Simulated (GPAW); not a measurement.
AlCu:

```
Cu Al
1.0
     2.99751    0.00000    0.00000
     0.00000    2.99751    0.00000
     0.00000    0.00000    2.99751
Cu Al
1 1
Cartesian
  1.4988 1.4988 1.4988
  0.0000 0.0000 0.0000
```

The cell comes from a database or a generator and needn't be the stable form of this composition.

- Program: GPAW 26.7.0
- Task: relaxation of cell and atoms
- Functional: PBEsol
- Potentials or basis: PAW data sets generated in the run's folder for this functional
- Cutoff: 600 eV
- Basis: pw
- k mesh: 9 × 9 × 9
- Occupations: fermi-dirac, width 0.05 eV
- Spin: no spin polarisation

At the start: pressure -3.8 GPa; volume 13.47 Å³/atom.

**Question.** Where does the relaxation end?

**Answer.** Over 3 steps the energy falls by 5.2 meV/atom and the volume is 13.01 Å³/atom (-3.4 %); space group Pm-3m (No. 221, to 0.05 Å).

Step by step:
```tsv
step	energy change (eV)	largest force (eV/Å)	pressure (GPa)	volume (Å³)
1	0.0000	0.0000	-3.83	26.93
2	-0.0039	0.0000	-3.09	26.75
3	-0.0105	0.0000	0.16	26.02
```

Final structure:
```cif
data_structure
_symmetry_space_group_name_H-M 'P 1'
_symmetry_Int_Tables_number 1
_cell_length_a 2.9632
_cell_length_b 2.9632
_cell_length_c 2.9632
_cell_angle_alpha 90.000
_cell_angle_beta 90.000
_cell_angle_gamma 90.000
_cell_volume 26.02
loop_
_atom_site_label
_atom_site_type_symbol
_atom_site_fract_x
_atom_site_fract_y
_atom_site_fract_z
_atom_site_occupancy
Cu1 Cu 0.50000 0.50000 0.50000 1
Al1 Al 0.00000 0.00000 0.00000 1
```

Caveat: with this Cu data set, volumes or pressures lay over 1.5 % or 2 GPa off other programs in two to four cells of ten; the real-space grid changes only in steps as the cell moves.

The PBEsol cell relaxation behind this (2 atoms in its input) took 40 s of wall time on one thread of Arm Neoverse V1. The host was shared with other jobs.
